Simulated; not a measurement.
# VIr: equal strain of all cell vectors

The task here is to estimate one member of a computed series from the others.

Computed with an electronic-structure code (DFT PBE, scalar-relativistic, plane waves, PAW, unless a step's input says otherwise).

2 further runs of the same task are left out: 2 set aside as unsound or not needed.

## The system as given

Symmetry: P4/mmm, No. 123, tetragonal system. The conventional cell has a = 2.752 Å, b = 2.752 Å, c = 3.667 Å, α = 90.00°, β = 90.00°, γ = 90.00°. Around V (site symmetry 4/mmm) lie 8 Ir at 2.67 Å and 4 V at 2.75 Å. Ir (site symmetry 4/mmm) has 8 V at 2.67 Å and 4 Ir at 2.75 Å as nearest neighbours.

Structure file:

```
CELL_PARAMETERS angstrom
2.75224 0.00000 0.00000
0.00000 2.75224 0.00000
0.00000 0.00000 3.66740
ATOMIC_POSITIONS crystal
V 0.50000 0.50000 0.50000
Ir 0.00000 0.00000 0.00000
```

This cell was relaxed beforehand with the same method: volume 13.89 Å³/atom, gap on the mesh none (metal).

The first run:

File input.yaml:

```yaml
crystal:
  lattice:
    - [2.7522379765, 0.0, 0.0]
    - [0.0, 2.7522379765, 0.0]
    - [0.0, 0.0, 3.6673983169]
  atoms:
    - { symbol: V, position: [0.5, 0.5, 0.5] }
    - { symbol: Ir, position: [0.0, 0.0, 0.0] }
basis:
  ecutwfc: 420
kpoints:
  mp_grid: { grid: [16, 16, 12] }
hamiltonian:
  xc: pbe
scf:
  occupations: { method: gaussian, width: 0.1 }
output:
  forces: true
  stress: true
  eigenvalues: true
```

Among the steps run: The unstrained reference; The cell strained by -1.5 %; Strain +1.5 %; The cell strained by -3.0 %; At +3.0 %; Strain -4.5 %; The cell strained by +4.5 %.

One table of the session follows, with a row left open; its other results are not shown here.

Lengths are those of the vectors of the cell that was run; stresses in GPa:

```
strain (%)  ΔE (meV/atom)  a (Å)  b (Å)  c (Å)
      -4.5          255.1  2.628  2.628  3.502
      -3.0          107.2  2.670  2.670  3.557
      -1.5           25.3  2.711  2.711  3.612
      +0.0            0.0  2.752  2.752  3.667
      +1.5              ?      ?      ?      ?
      +3.0           86.8  2.835  2.835  3.777
      +4.5          185.1  2.876  2.876  3.832
```

Estimate the missing values for strain (%) = +1.5.

Worked estimate for «ΔE (meV/atom)». A straight line through the neighbours (0.0, 0.0) and (3.0, 86.8) gives 0.0 + (86.8 − 0.0) × (1.5 − 0.0) / (3.0 − 0.0) = 43.4; a parabola fitted to 4 rows on both sides gives 22.8.

As computed: ΔE (meV/atom): 22.9; a (Å): 2.794; b (Å): 2.794; c (Å): 3.722. In «ΔE (meV/atom)» the line misses by +20.5 and the parabola by -0.1.

ΔE is over the unstrained cell. Stress in GPa, positive in compression, on the Cartesian axes of the input. 

To keep in mind: Warnings in the runs' records: seeded moment not kept.

Wall-clock times with 2 atoms in the input: PBE single point (7 runs), 3.6 to 8.6 s each on one thread (processor not recorded); PBE cell relaxation, 39 s on one thread of AMD EPYC 9R45 (Zen 5). Launch command of the longest: `dft run input.yaml --threads 1 --pin off --max-ram 2560MiB --backend cpu --events-out ev --progress --plain --runs-dir out`. This isn't a like-for-like benchmark. Some hosts were shared with other jobs. The program was a development build.
